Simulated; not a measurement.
Space group Pm-3m (No. 221). a = 4.216 Å, b = 4.216 Å, c = 4.216 Å, α = 90.00°, β = 90.00°, γ = 90.00°
```json
{"atom": "W", "site": "3c", "symmetry": "4/mm.m", "x": "0.5000", "y": "0.5000", "z": "0.0000"}
{"atom": "N", "site": "1b", "symmetry": "m-3m", "x": "0.5000", "y": "0.5000", "z": "0.5000"}
{"atom": "N", "site": "3d", "symmetry": "4/mm.m", "x": "0.5000", "y": "0.0000", "z": "0.0000"}
```

Equation of state of this W3N4 structure (not necessarily the ground state), with shape and atoms relaxed at each volume where symmetry leaves them free. It has no gap at any of these volumes. Method: DFT PBE, scalar-relativistic, plane waves, PAW.

Settings: cutoff 420 eV, Γ-centred mesh 8×8×8 on the computed 7-atom cell, Gaussian smearing of 0.10 eV; no spin polarisation.

| V (Å³/atom) | E − E(largest V) (meV/atom) | P (GPa) |
| --- | --- | --- |
| 9.422 | 112.65 | 58.76 |
| 9.743 | 13.91 | 40.25 |
| 10.064 | -50.59 | 24.57 |
| 10.385 | -86.13 | 11.27 |
| 10.706 | -97.08 | 0.00 |
| 11.028 | -87.17 | -9.56 |
| 11.349 | -59.65 | -17.67 |
| 11.777 | 0.00 | -26.57 |

Problem. Fit a third-order Birch–Murnaghan equation to E(V).

Solution. V0 = 10.71 Å³/atom, B0 = 345 GPa, B0' = 4.5.

Spin-orbit coupling is left out, which matters for the bands of heavy elements.

Wall-clock times with 7 atoms in the input, where recorded: PBE single point (7 runs), 2.4 to 3.7 s each on 2 threads of Arm Neoverse V2; PBE cell relaxation, 14 s on 2 threads of Intel Xeon Platinum 8259CL (Skylake/Cascade Lake). The times give a sense of scale, and aren't a controlled comparison. The hosts were shared, and the program was a development build.
